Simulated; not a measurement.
# MnNi3: band structure with PBEsol

MnNi3:

```
Ni Mn
1.0
     3.59300    0.00000    0.00000
     0.00000    3.59300    0.00000
     0.00000    0.00000    3.59300
Ni Mn
3 1
Direct
  0.50000 0.50000 0.00000
  0.50000 0.00000 0.50000
  0.00000 0.50000 0.50000
  0.00000 0.00000 0.00000
```

```
Program             : unnamed code
Task                : band structure
Functional          : PBEsol
Potentials or basis : all-electron LAPW, scalar-relativistic
Cutoff              : 273 eV (chosen from the basis error)
Basis error allowed : 0.002 eV/atom
k mesh              : 7 × 7 × 7
Occupations         : fermi-dirac, width 0.05 eV
Spin                : collinear spin, ferromagnetic start
Starting moments    : [1.0, 1.0, 1.0, 4.0] μB
```

```
Pressure                : -13.0 GPa
Band gap along the path : none (metal or under the smearing width)
Net moment              : 4.82 μB per cell
Absolute moment         : 5.24 μB per cell
Site moments            : Ni +0.54; Mn +3.25 μB
```

Levels at the corners of the path, in eV from the Fermi level:
Spin up:
| point | band 33 | band 34 | band 35 | band 36 | band 37 | band 38 | band 39 | band 40 | band 41 | band 42 |
| --- | --- | --- | --- | --- | --- | --- | --- | --- | --- | --- |
| Γ | -0.20 | -0.20 | 0.14 | 0.14 | 0.14 | 2.38 | 2.38 | 2.38 | 8.93 | 8.93 |
| X | -1.25 | -0.98 | -0.73 | -0.66 | -0.40 | 0.14 | 7.55 | 7.55 | 7.64 | 7.64 |
| M | -1.25 | -1.11 | -1.01 | -1.01 | 0.90 | 0.90 | 1.45 | 1.55 | 10.88 | 11.26 |
| Γ | -0.20 | -0.20 | 0.14 | 0.14 | 0.14 | 2.38 | 2.38 | 2.38 | 8.93 | 8.93 |
| R | -0.25 | -0.25 | -0.21 | -0.18 | -0.18 | -0.17 | -0.17 | -0.17 | 5.60 | 5.60 |
| X | -1.25 | -0.98 | -0.73 | -0.66 | -0.40 | 0.14 | 7.55 | 7.55 | 7.64 | 7.64 |
Spin down:
| point | band 28 | band 29 | band 30 | band 31 | band 32 | band 33 | band 34 | band 35 | band 36 | band 37 |
| --- | --- | --- | --- | --- | --- | --- | --- | --- | --- | --- |
| Γ | -0.37 | 0.18 | 0.44 | 0.44 | 0.44 | 1.94 | 1.94 | 2.45 | 2.45 | 2.45 |
| X | -0.99 | -0.78 | -0.78 | -0.65 | -0.23 | 0.44 | 0.91 | 0.91 | 1.52 | 1.83 |
| M | -1.10 | -1.00 | -1.00 | -0.96 | -0.69 | -0.47 | 1.28 | 1.28 | 1.54 | 1.54 |
| Γ | -0.37 | 0.18 | 0.44 | 0.44 | 0.44 | 1.94 | 1.94 | 2.45 | 2.45 | 2.45 |
| R | -1.08 | -0.34 | -0.05 | -0.05 | -0.05 | 0.23 | 0.23 | 0.23 | 1.61 | 1.61 |
| X | -0.99 | -0.78 | -0.78 | -0.65 | -0.23 | 0.44 | 0.91 | 0.91 | 1.52 | 1.83 |

It took 14 s on 4 threads of Arm Neoverse V2, on a shared host, peak memory 0.57 GiB.
